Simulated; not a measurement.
## Ge-73 nuclear quadrupole resonance in TiGe2

Cell: a COD entry, atoms as given.

Space group Fddd:1 (No. 70); a = 5.0300, b = 8.5940, c = 8.8640 Å.

```csv
site,Wyckoff,site symmetry,x,y,z
Ti,8a,222,0.0000,0.0000,0.0000
Ge,16g,..2,0.5000,0.5000,0.6670
```

One atom of each set is listed; the run and its k-mesh use a cell of 6 atoms with edges of 6.17, 5.10, 4.98 Å.

Method: Kohn–Sham DFT, PBE, plane waves and PAW, scalar-relativistic, 420 eV cutoff, Γ-centred 11×11×11 k-points, Fermi–Dirac smearing 0.02 eV.

Ge-73: I = 9/2, Q = -196.0 mb (year-2017 value). Static lattice, zero field.

(1) At which frequencies do the Ge-73 NQR lines lie?

Answers

(1) For I = 9/2 and η = 0 the lines are |C_Q|/24 times 1, 2, 3 and 4; η shifts the lowest up most.

```json
{"site": "Ge", "atoms": "4", "V_zz (10²¹ V/m²)": "-11.86", "C_Q (MHz)": "56.2", "η": "0.18", "line frequencies (MHz)": "2.91, 4.53, 6.98, 9.34"}
```

At this cell the PBE pressure is 2.8 GPa (principal stresses up to 9 GPa in size), so it isn't the equilibrium cell of PBE. With no gap above 0.1 eV, as in a metal, the gradients converge slowly in k; expect changes of a tenth or more on a denser mesh.

The run took 60 s of wall time (60 s of CPU time) and 0.96 GiB at its peak, on 1 thread of Intel Xeon Platinum 8488C (Sapphire Rapids) (x86_64; 16 cores open to the job, memory cap 3.0 GiB, no GPU), a shared host with a load of 0.3 a core.
